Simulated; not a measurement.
Write the native input for the program that does the following.

| Property | Result |
| --- | --- |
| Task | relaxation of cell and atoms |
| Functional | HSEsol |
| Potentials or basis | built-in PAW |
| Cutoff | 420 eV (not typed: the program's choice for these potentials) |
| k mesh | 5 × 5 × 4 |
| Occupations | fermi-dirac, width 0.05 eV |
| Spin | no spin polarisation |

TaRu:

```
Ta Ru
1.0
     3.05300    0.00000    0.00000
     0.00000    3.05300    0.00000
     0.00000    0.00000    3.38900
Ta Ru
1 1
Cartesian
  1.5265 1.5265 1.6945
  0.0000 0.0000 0.0000
```

One way to write it, as run:

input

```
crystal:
  lattice:
    - [3.053, 0.0, 0.0]
    - [0.0, 3.053, 0.0]
    - [0.0, 0.0, 3.389]
  atoms:
    - { symbol: Ta, position: [0.5, 0.5, 0.5] }
    - { symbol: Ru, position: [0.0, 0.0, 0.0] }
hamiltonian:
  xc:
    exchange: hjs_pbesol
    correlation: pbesol
    exx: { coeff: 0.25, omega: 0.207 }
  pseudopotentials: { kind: paw }
kpoints:
  mp_grid: { grid: [5, 5, 4] }
scf:
  occupations: { method: fermi_dirac, width: 0.05 }
output:
  forces: true
  stress: true
  eigenvalues: true
  write_density: true
  write_potential: true
  elf: true
  volumetric_format: npy
relax:
  f_tol: 0.01
  max_steps: 40
  cell: { stress_tol: 0.05 }
```

It gave:

```yaml
Relaxed_volume: 15.34 Å³/atom
Relaxed_cell: a = 3.010 Å, b = 3.010 Å, c = 3.386 Å, α = 90.00°, β = 90.00°, γ = 90.00°
Space_group_after_relaxing_to_0.05_Å: P4/mmm (No. 123)
Energy_gained_by_relaxing: 14.0 meV/atom
Ionic_steps: 5
Pressure_after_relaxing: 0.0 GPa
Band_gap_on_the_k_mesh: none (metal or under the smearing width)
```

Caveat: the k mesh is coarse (spacing up to 0.46 Å⁻¹), so the values aren't converged, least of all with exact exchange; the plane-wave basis is chosen anew once the cell has moved, so the energies of steps on either side of that aren't comparable; the PAW data sets come from PBE, with cores solved anew for the run's functional, which leaves a small shift of forces and pressure.

It took 42 s on 1 × NVIDIA H100 80GB HBM3 with 2 threads of AMD EPYC 7R13 Processor (Zen 3), with other jobs on the host, peak memory 1.8 GiB.
